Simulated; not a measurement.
# EuS (Fm-3m): a series of runs

One crystal, EuS, is run at these levels: BLYP; tasks: single point, equation of state.

All numbers are computed with an electronic-structure code; they aren't measurements. Logs are shortened: lines on timing, memory, paths and dates and some standing lists are left out, and cuts for length are marked.

**Measured values to compare with.**

From “Crystal-field mediated electronic transitions of EuS up to 35 GPa”, 2022, pmc:8786971, for a bulk crystal of EuS: bulk modulus 61.5 ± 0.5 GPa.

The runs below are set against these values where they give the same quantity.

## Step 1: Starting point

It takes space group Fm-3m (No. 225, cubic). The conventional cell has a = 5.957 Å, b = 5.957 Å, c = 5.957 Å, α = 90.00°, β = 90.00°, γ = 90.00°. Eu (site symmetry m-3m) is surrounded by 6 S at 2.98 Å. S (site symmetry m-3m) has 6 Eu at 2.98 Å as nearest neighbours.

## Step 2: Single point, BLYP, collinear spin, ferromagnetic start, 24.84 Å³/atom (volume scaled by 0.94)

Contents of input.yaml:

```yaml
crystal:
  lattice:
    - [0.0, 2.9176972248, 2.9176972248]
    - [2.9176972248, 0.0, 2.9176972248]
    - [2.9176972248, 2.9176972248, 0.0]
  atoms:
    - { symbol: Eu, position: [0.0, 0.0, 0.0], spin: 7.0 }
    - { symbol: S, position: [0.5, 0.5, 0.5] }
hamiltonian:
  xc: blyp
  pseudopotentials: { kind: paw }
magnetization:
  spin_polarized: true
kpoints:
  mp_grid: { grid: [8, 8, 8] }
scf:
  occupations: { method: fermi_dirac, width: 0.05 }
output:
  forces: true
  stress: true
  eigenvalues: true
```

Potentials or basis: built-in PAW.

Launch:

```sh
> dft run input.yaml --threads 2 --pin off --max-ram 5120MiB --backend cpu --events-out ev --progress --plain --runs-dir out
```

The program printed:

```text
Warning: RAYON_NUM_THREADS=2 ignored (pool sized by the plan → 2); use --threads N
Engine: dft, aarch64-unknown-linux-gnu
Pseudopotentials: kind: paw
Pseudopotential: Eu, paw, valence charge 17, recommended cutoff 420 eV (normal), Eu.paw
Pseudopotential: S, paw, valence charge 6, recommended cutoff 420 eV (normal), S.paw
Functional definition: BLYP
  parameter beta = 0.0042
  parameter a = 0.04918
  parameter b = 0.132
  parameter c = 0.2533
  parameter d = 0.349
  exchange = b88_x(beta = beta)
  correlation = lyp_c(a = a, b = b, c = c, d = d)
Crystal: 2 atoms, lattice volume = 49.676 Å³
Basis set: ecut = 420 eV, 941 PW (Γ), exchange–correlation on 60×60×60 points (8 copies of the dense FFT grid, shifted against one another)
Bands: 19, of which v1, the nominal top of the filled ones, is band 12 counted from 1 (11 counted from 0)
Symmetry: 48 space group operations
Space group: Fm-3m (ITA 225), of the structure as read, at distance tolerance 3.7e-5 Å
Magnetic group: BNS 225.116 (UNI 1618), of the structure as read, at distance tolerance 3.7e-5 Å
k-points: 29 of 512
Non-local potential: Eu, projectors of the file, l = 0: 3, l = 1: 2, l = 2: 2, l = 3: 3
Non-local potential: S, projectors of the file, l = 0: 2, l = 1: 2, l = 2: 2
PAW form: soft (Blöchl's): semilocal exchange-correlation on the pseudo side does not see the compensation charge
PAW frozen core: Eu, regenerated for the run's functional, and the local potential with it (the file was generated under x = pbe(κ = 0.804, μ = 0.2195149727645171), c = pbe(β = 0.06672455060314922))
PAW frozen core: S, regenerated for the run's functional, and the local potential with it (the file was generated under x = pbe(κ = 0.804, μ = 0.2195149727645171), c = pbe(β = 0.06672455060314922))
PAW one-centre angular grid: Eu, 590 points (default); XC on 64 Gauss nodes
PAW one-centre angular grid: S, 110 points (default); XC on 64 Gauss nodes
Initial density: superposition of atomic densities (chi_scale 0.1, normalization cell)
Starting moments: Σ|m| = 7 μB on 1 of 2 sites
Initial wavefunctions: pseudopotential atomic-orbital guess
Functional: x = b88, c = lyp
SCF iter   1: F=—  HF=-9697.795267 eV  |F-HF|=—  |Δ(HF+E_count)|=         —  Δρ=3.97e-2 (↑3.97e-2 ↓2.55e-2)  dr2=1.28e0  dr2_m=3.23e-1  M=6.765 μB ∫|m|=6.835 μB  β_m=0.30  ethr=3.10e-3  ⟨swp⟩=5.8  Hψ=5387  notcnv=0
Mixer restart at iter 1: flushing history
preconditioner: auto → Kerker (q_TF=auto, 2.400 Å⁻¹)  [metal: Δε(μ)=0.024 eV  Ē_g=12.121 eV  σ=0.050 eV  W_gap=0.12  n_scr=14 (ndim 8)  ℏωp=24.1 eV  f_vac=0.000  D(μ)=4.19/eV (n_scr^D=58)]
spin=Collinear: Kerker preconditioning applied to the charge; magnetization (m = ρ↑ − ρ↓) channel mixes plain (no charge-response kernel on spin).
SCF iter   2: F=—  HF=-9697.899338 eV  |F-HF|=—  |Δ(HF+E_count)|=   1.04e-1  Δρ=2.68e-2 (↑2.68e-2 ↓1.81e-2)  dr2=6.43e-1  dr2_m=1.49e-1  M=6.777 μB ∫|m|=6.850 μB  β_m=0.56  ethr=3.10e-3  ⟨swp⟩=2.5  Hψ=2116  notcnv=0  defer=65
SCF iter   3: F=—  HF=-9698.231807 eV  |F-HF|=—  |Δ(HF+E_count)|=   3.32e-1  Δρ=1.54e-2 (↑1.54e-2 ↓4.64e-3)  dr2=1.37e-1  dr2_m=2.87e-2  M=6.863 μB ∫|m|=6.947 μB  β_m=0.63  ethr=2.80e-3  ⟨swp⟩=2.8  Hψ=2036  notcnv=0  defer=69
SCF iter   4: F=—  HF=-9698.409956 eV  |F-HF|=—  |Δ(HF+E_count)|=   1.78e-1  Δρ=6.52e-3 (↑6.52e-3 ↓2.71e-3)  dr2=4.81e-2  dr2_m=2.85e-3  M=6.895 μB ∫|m|=6.986 μB  β_m=0.82  ethr=5.95e-4  ⟨swp⟩=3.0  Hψ=2484  notcnv=0  defer=69
SCF iter   5: F=—  HF=-9698.471664 eV  |F-HF|=—  |Δ(HF+E_count)|=   6.17e-2  Δρ=1.39e-3 (↑1.39e-3 ↓1.30e-3)  dr2=6.18e-3  dr2_m=5.41e-5  M=6.961 μB ∫|m|=7.051 μB  β_m=0.91  ethr=2.09e-4  ⟨swp⟩=3.4  Hψ=2607  notcnv=0  defer=72
SCF iter   6: F=—  HF=-9698.471690 eV  |F-HF|=—  |Δ(HF+E_count)|=   2.63e-5  Δρ=6.74e-4 (↑6.74e-4 ↓5.02e-4)  dr2=5.99e-4  dr2_m=1.95e-5  M=6.958 μB ∫|m|=7.046 μB  β_m=0.95  ethr=2.69e-5  ⟨swp⟩=2.8  Hψ=2080  notcnv=0  defer=75
SCF iter   7: F=—  HF=-9698.471975 eV  |F-HF|=—  |Δ(HF+E_count)|=   2.85e-4  Δρ=1.71e-4 (↑1.71e-4 ↓1.19e-4)  dr2=5.11e-5  dr2_m=1.42e-6  M=6.956 μB ∫|m|=7.045 μB  β_m=0.98  ethr=2.60e-6  ⟨swp⟩=2.1  Hψ=1961  notcnv=0  defer=75
SCF iter   8: F=—  HF=-9698.474851 eV  |F-HF|=—  |Δ(HF+E_count)|=   2.88e-3  Δρ=1.94e-4 (↑1.94e-4 ↓2.80e-5)  dr2=1.61e-5  dr2_m=4.49e-6  M=6.957 μB ∫|m|=7.046 μB  β_m=0.99  ethr=2.22e-7  ⟨swp⟩=2.0  Hψ=1868  notcnv=0  defer=75
SCF iter   9: F=—  HF=-9698.474875 eV  |F-HF|=—  |Δ(HF+E_count)|=   2.37e-5  Δρ=5.90e-5 (↑5.90e-5 ↓9.39e-6)  dr2=1.84e-6  dr2_m=3.40e-7  M=6.956 μB ∫|m|=7.045 μB  β_m=0.99  ethr=7.00e-8  ⟨swp⟩=2.0  Hψ=1761  notcnv=0  defer=75
SCF iter  10: F=—  HF=-9698.474877 eV  |F-HF|=—  |Δ(HF+E_count)|=   1.86e-6  Δρ=2.58e-6 (↑2.58e-6 ↓1.98e-6)  dr2=8.04e-9  dr2_m=1.32e-10  M=6.956 μB ∫|m|=7.045 μB  β_m=1.00  ethr=8.01e-9  ⟨swp⟩=2.0  Hψ=1776  notcnv=0  defer=75
SCF iter  11: F=-9698.474877 eV  HF=-9698.474877 eV  |F-HF|=4.17e-8  |Δ(HF+E_count)|=   2.29e-8  Δρ=1.03e-5 (↑1.03e-5 ↓8.11e-7)  dr2=4.59e-8  dr2_m=1.20e-8  M=6.956 μB ∫|m|=7.045 μB  ethr=3.49e-11  ⟨swp⟩=6.0  Hψ=4962  notcnv=0
SCF 1 converged in 11 iterations: F = -9698.474877 eV  dr2 = 4.59e-8
SCF converged after 11 iterations
Magnetization: 6.9563 μB (14.9781 up, 8.0219 down)
Absolute magnetization: 7.0454 μB (∫|ρ↑−ρ↓|, with the PAW one-centre terms)
Spin contamination: 0.0100 ħ² per cell (⟨S²⟩ above its minimum at these occupations)
Per-site moments (μB) at R_I (Å): [(6.725391651021225, 1.20355010523), (-0.03649654907299093, 1.20355010523)]
Free energy (F): -9698.474877 eV
Harris-Foulkes:  -9698.474877 eV  (|F-HF|=4.17e-8)
Internal energy: -9698.464420 eV  (E = F + TS)
E sigma→0 (E₀):  -9698.469648 eV
Entropy (-TS):   -0.010457 eV (-5.228 meV/atom)
Fermi energy:    11.610977 eV
--- Per-component energies (eV) ---
  E_band       = 19.321825
  E_kinetic    = 464.567945
  E_local      = -2085.420275  (includes V_loc(G=0)·N_el)
  E_nonlocal   = 497.978440
  E_hartree    = 826.981415
  E_xc         = -274.146267
  E_vxc        = -289.321219  (∫ρ·V_xc dr)
  E_paw        = -7015.816826  (= ΣΔE_a)
  E_vpaw       = -222.433914  (= ΣTr[D̂ρ^β])
  E_aug_tail   = 0.000002  (compensation charges beyond the density's cutoff)
  E_ewald      = -2112.774635
  E_core_change = 0.165781  (= ΣΔE_core)
  E_smearing   = -0.010457  (= −TS)
  E_closure    = -0.000000  (closes the sum)
  Σ components = -9698.474877   (vs F -9698.474877, Δ=0.00e0)
--- Forces (eV/Å), atoms counted from 1 ---
  atom   1  Eu    -0.00000000     0.00000000    -0.00000000
  atom   2  S      0.00000000    -0.00000000     0.00000000
  max |Σ_I F_I| component: 2.88e-30 eV/Å
--- Stress (GPa, compression-positive) ---
        4.123222       0.000000       0.000000
        0.000000       4.123222      -0.000000
       -0.000000       0.000000       4.123222
  P = ⅓ Tr σ = 4.1232 GPa (41.232 kbar)
--- Band table (eV; the first three rows and the last of 58) ---
  k-point 0 ↑: bands = ["-29.8760", "-8.5732", "-8.5732", "-8.5732", "-2.0906", "8.7305", "8.7305", "8.7305", "11.1523", "11.3211", "11.3211", "11.3211", "11.6860", "11.6860", "11.6860", "12.6612", "12.6612", "12.6612", "13.0041"]
  k-point 1 ↑: bands = ["-29.8735", "-8.6391", "-8.5776", "-8.5776", "-1.9527", "8.1988", "8.5131", "8.5131", "11.1440", "11.2867", "11.2867", "11.3219", "11.4882", "11.5237", "11.5237", "12.8440", "12.9740", "12.9740", "13.7887"]
  k-point 2 ↑: bands = ["-29.8673", "-8.7904", "-8.5880", "-8.5880", "-1.6161", "7.1998", "8.0675", "8.0675", "11.1321", "11.2287", "11.2287", "11.3236", "11.3515", "11.3620", "11.3620", "13.2401", "13.7365", "13.7365", "15.2339"]
  k-point 28 ↓: bands = ["-26.9605", "-6.6724", "-6.6724", "-6.6325", "-1.4216", "7.4717", "8.0076", "8.0076", "13.7544", "13.7544", "15.6640", "15.6759", "15.6955", "15.6955", "15.8526", "16.1419", "16.1419", "16.2873", "16.7773"]
```

Run time: 2.6 s. Hardware: 2 threads of Arm Neoverse V2, shared host; peak memory 0.37 GiB.

What came out:

| Quantity | Value |
| --- | --- |
| Free energy | -9698.4749 eV |
| Pressure | 4.1 GPa |
| Band gap on the k mesh | none (metal or under the smearing width) |
| Net moment | 6.96 μB per cell |
| Absolute moment | 7.05 μB per cell |
| Site moments | Eu +6.73; S -0.04 μB |

Caveat: spin-orbit coupling is left out, which moves the levels of the heavy elements; a cell with one magnetic atom can't hold antiferromagnetic order, which such compounds often take; without U or exact exchange the f levels are misplaced, which can close gaps and shift moments and volumes; the PAW data sets come from PBE, with cores solved anew for the run's functional, which leaves a small shift of forces and pressure.

## Step 3: Single point, BLYP, collinear spin, ferromagnetic start, 25.37 Å³/atom (volume scaled by 0.96)

Changes to input.yaml since step 2:

```diff
@@ -2,5 +2,5 @@
   lattice:
-    - [0.0, 2.9176972248, 2.9176972248]
-    - [2.9176972248, 0.0, 2.9176972248]
-    - [2.9176972248, 2.9176972248, 0.0]
+    - [0.0, 2.9382450654, 2.9382450654]
+    - [2.9382450654, 0.0, 2.9382450654]
+    - [2.9382450654, 2.9382450654, 0.0]
   atoms:
@@ -21 +21,5 @@
   eigenvalues: true
+  write_density: true
+  write_potential: true
+  elf: true
+  volumetric_format: npy
```

Potentials or basis: built-in PAW.

Launch:

```sh
> dft run input.yaml --threads 2 --pin off --max-ram 5120MiB --backend cpu --events-out ev --progress --plain --runs-dir out
```

Wall time 2.9 s (2 threads of Arm Neoverse V2, shared host); peak memory 0.38 GiB.

It converged, with:

* Free energy: -9698.4978 eV
* Pressure: 2.9 GPa
* Band gap on the k mesh: none (metal or under the smearing width)
* Net moment: 6.96 μB per cell
* Absolute moment: 7.05 μB per cell
* Site moments: Eu +6.74; S -0.04 μB

Caveat: spin-orbit coupling is left out, which moves the levels of the heavy elements; a cell with one magnetic atom can't hold antiferromagnetic order, which such compounds often take; without U or exact exchange the f levels are misplaced, which can close gaps and shift moments and volumes; the PAW data sets come from PBE, with cores solved anew for the run's functional, which leaves a small shift of forces and pressure.

## Step 4: Single point, BLYP, collinear spin, ferromagnetic start, 25.90 Å³/atom (volume scaled by 0.98)

Contents of input.yaml:

```yaml
crystal:
  lattice:
    - [0.0, 2.9585094648, 2.9585094648]
    - [2.9585094648, 0.0, 2.9585094648]
    - [2.9585094648, 2.9585094648, 0.0]
  atoms:
    - { symbol: Eu, position: [0.0, 0.0, 0.0], spin: 7.0 }
    - { symbol: S, position: [0.5, 0.5, 0.5] }
hamiltonian:
  xc: blyp
  pseudopotentials: { kind: paw }
magnetization:
  spin_polarized: true
kpoints:
  mp_grid: { grid: [8, 8, 8] }
scf:
  occupations: { method: fermi_dirac, width: 0.05 }
output:
  forces: true
  stress: true
  eigenvalues: true
```

Launch:

```sh
> dft run input.yaml --threads 2 --pin off --max-ram 5120MiB --backend cpu --events-out ev --progress --plain --runs-dir out
```

Run time: 2.7 s. Hardware: 2 threads of Arm Neoverse V2, shared host; peak memory 0.38 GiB.

Results (log left out):

* Free energy: -9698.5128 eV
* Pressure: 1.7 GPa
* Band gap on the k mesh: none (metal or under the smearing width)
* Net moment: 6.97 μB per cell
* Absolute moment: 7.06 μB per cell
* Site moments: Eu +6.75; S -0.04 μB

Caveat: spin-orbit coupling is left out, which moves the levels of the heavy elements; a cell with one magnetic atom can't hold antiferromagnetic order, which such compounds often take; without U or exact exchange the f levels are misplaced, which can close gaps and shift moments and volumes; the PAW data sets come from PBE, with cores solved anew for the run's functional, which leaves a small shift of forces and pressure.

## Step 5: Single point, BLYP, collinear spin, ferromagnetic start, 26.42 Å³/atom

Changes to input.yaml since step 4:

```diff
@@ -2,5 +2,5 @@
   lattice:
-    - [0.0, 2.9585094648, 2.9585094648]
-    - [2.9585094648, 0.0, 2.9585094648]
-    - [2.9585094648, 2.9585094648, 0.0]
+    - [0.0, 2.9785, 2.9785]
+    - [2.9785, 0.0, 2.9785]
+    - [2.9785, 2.9785, 0.0]
   atoms:
```

Launch:

```sh
> dft run input.yaml --threads 2 --pin off --max-ram 5120MiB --backend cpu --events-out ev --progress --plain --runs-dir out
```

Run time: 2.8 s. Hardware: 2 threads of Arm Neoverse V2, shared host; peak memory 0.38 GiB.

It converged, with:

```yaml
Free_energy: -9698.5208 eV
Pressure: 0.7 GPa
Band_gap_on_the_k_mesh: none (metal or under the smearing width)
Net_moment: 6.98 μB per cell
Absolute_moment: 7.07 μB per cell
Site_moments: Eu +6.77; S -0.04 μB
```

Caveat: spin-orbit coupling is left out, which moves the levels of the heavy elements; a cell with one magnetic atom can't hold antiferromagnetic order, which such compounds often take; without U or exact exchange the f levels are misplaced, which can close gaps and shift moments and volumes; the PAW data sets come from PBE, with cores solved anew for the run's functional, which leaves a small shift of forces and pressure.

## Step 6: Single point, BLYP, collinear spin, ferromagnetic start, 26.95 Å³/atom (volume scaled by 1.02)

Changes to input.yaml since step 5:

```diff
@@ -2,5 +2,5 @@
   lattice:
-    - [0.0, 2.9785, 2.9785]
-    - [2.9785, 0.0, 2.9785]
-    - [2.9785, 2.9785, 0.0]
+    - [0.0, 2.9982257404, 2.9982257404]
+    - [2.9982257404, 0.0, 2.9982257404]
+    - [2.9982257404, 2.9982257404, 0.0]
   atoms:
```

Potentials or basis: built-in PAW.

Launch:

```sh
> dft run input.yaml --threads 2 --pin off --max-ram 5120MiB --backend cpu --events-out ev --progress --plain --runs-dir out
```

Run time: 2.6 s. Hardware: 2 threads of Arm Neoverse V2, shared host; peak memory 0.38 GiB.

It converged, with:

```
Free energy            : -9698.5223 eV
Pressure               : -0.2 GPa
Band gap on the k mesh : none (metal or under the smearing width)
Net moment             : 6.98 μB per cell
Absolute moment        : 7.07 μB per cell
Site moments           : Eu +6.78; S -0.04 μB
```

Caveat: spin-orbit coupling is left out, which moves the levels of the heavy elements; a cell with one magnetic atom can't hold antiferromagnetic order, which such compounds often take; without U or exact exchange the f levels are misplaced, which can close gaps and shift moments and volumes; the PAW data sets come from PBE, with cores solved anew for the run's functional, which leaves a small shift of forces and pressure.

## Step 7: Single point, BLYP, collinear spin, ferromagnetic start, 27.48 Å³/atom (volume scaled by 1.04)

Changes to input.yaml since step 6:

```diff
@@ -2,5 +2,5 @@
   lattice:
-    - [0.0, 2.9982257404, 2.9982257404]
-    - [2.9982257404, 0.0, 2.9982257404]
-    - [2.9982257404, 2.9982257404, 0.0]
+    - [0.0, 3.0176952843, 3.0176952843]
+    - [3.0176952843, 0.0, 3.0176952843]
+    - [3.0176952843, 3.0176952843, 0.0]
   atoms:
```

Launch:

```sh
> dft run input.yaml --threads 2 --pin off --max-ram 5120MiB --backend cpu --events-out ev --progress --plain --runs-dir out
```

Run time: 2.6 s. Hardware: 2 threads of Arm Neoverse V2, shared host; peak memory 0.39 GiB.

Results (log left out):

| Property | Result |
| --- | --- |
| Free energy | -9698.5181 eV |
| Pressure | -1.0 GPa |
| Band gap on the k mesh | none (metal or under the smearing width) |
| Net moment | 6.99 μB per cell |
| Absolute moment | 7.08 μB per cell |
| Site moments | Eu +6.79; S -0.04 μB |

Caveat: spin-orbit coupling is left out, which moves the levels of the heavy elements; a cell with one magnetic atom can't hold antiferromagnetic order, which such compounds often take; without U or exact exchange the f levels are misplaced, which can close gaps and shift moments and volumes; the PAW data sets come from PBE, with cores solved anew for the run's functional, which leaves a small shift of forces and pressure.

## Step 8: Single point, BLYP, collinear spin, ferromagnetic start, 28.01 Å³/atom (volume scaled by 1.06)

Changes to input.yaml since step 7:

```diff
@@ -2,5 +2,5 @@
   lattice:
-    - [0.0, 3.0176952843, 3.0176952843]
-    - [3.0176952843, 0.0, 3.0176952843]
-    - [3.0176952843, 3.0176952843, 0.0]
+    - [0.0, 3.0369167916, 3.0369167916]
+    - [3.0369167916, 0.0, 3.0369167916]
+    - [3.0369167916, 3.0369167916, 0.0]
   atoms:
@@ -21 +21,5 @@
   eigenvalues: true
+  write_density: true
+  write_potential: true
+  elf: true
+  volumetric_format: npy
```

Launch:

```sh
> dft run input.yaml --threads 2 --pin off --max-ram 5120MiB --backend cpu --events-out ev --progress --plain --runs-dir out
```

It took 3.1 s on 2 threads of Arm Neoverse V2, shared host; peak memory 0.39 GiB.

It converged, with:

```yaml
Free_energy: -9698.5087 eV
Pressure: -1.8 GPa
Band_gap_on_the_k_mesh: none (metal or under the smearing width)
Net_moment: 6.99 μB per cell
Absolute_moment: 7.08 μB per cell
Site_moments: Eu +6.80; S -0.04 μB
```

Caveat: spin-orbit coupling is left out, which moves the levels of the heavy elements; a cell with one magnetic atom can't hold antiferromagnetic order, which such compounds often take; without U or exact exchange the f levels are misplaced, which can close gaps and shift moments and volumes; the PAW data sets come from PBE, with cores solved anew for the run's functional, which leaves a small shift of forces and pressure.

## Step 9: Equation of state, BLYP, collinear spin, ferromagnetic start

Potentials or basis: built-in PAW.

This step only gathers the single runs of the series.

Results:

```yaml
Equilibrium_volume: 26.82 Å³/atom
Bulk_modulus: 45 GPa
Pressure_derivative_of_the_bulk_modulus: 4.3
```

Energy against volume, from the lowest point:
```tsv
volume (Å³/atom)	energy (meV/atom)
24.838	23.73
25.367	12.25
25.895	4.75
26.424	0.78
26.952	0.00
27.481	2.11
28.009	6.81
```

Caveat: the potentials were made for another functional, which shifts forces and pressure; spin-orbit coupling is left out, which moves the levels of the heavy elements; without U or exact exchange the f levels are misplaced, which can close gaps and shift moments and volumes. The state reached can hang on the start; a lower one may exist.

## Step 10: Against experiment

Step 9. A measured bulk modulus of EuS is 61.5 GPa (quoted in “Crystal-field mediated electronic transitions of EuS up to 35 GPa”, 2022, pmc:8786971); the calculated 45 GPa misses it by -26.2 %. The fit is for a static lattice scaled at fixed shape and fixed fractional positions.
